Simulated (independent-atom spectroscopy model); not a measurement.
# BaYCuS₃: electron backscattering and penetration

Material: BaYCuS₃, density 4.534 g/cm³ (from a DFT-relaxed cell). Monte Carlo simulation with 6000 electron tracks, free-atom Dirac elastic cross sections and the Joy-Luo stopping power; no straggling, secondaries or channelling.

Beam tilt 0° from the normal.

```tsv
beam (keV)	backscatter coefficient	mean exit energy / beam energy	depth holding 99 % of tracks (nm)	median deposition depth (nm)	radius holding 90 % of exits (nm)
2	0.31	0.69	60	18	28
15	0.34	0.71	1300	380	680
30	0.34	0.71	4000	1200	2300
```

Run: 2.0 s of CPU time on 1 thread of Intel(R) Xeon(R) Processor @ 2.60GHz (shared host), peak memory 0.87 GiB.
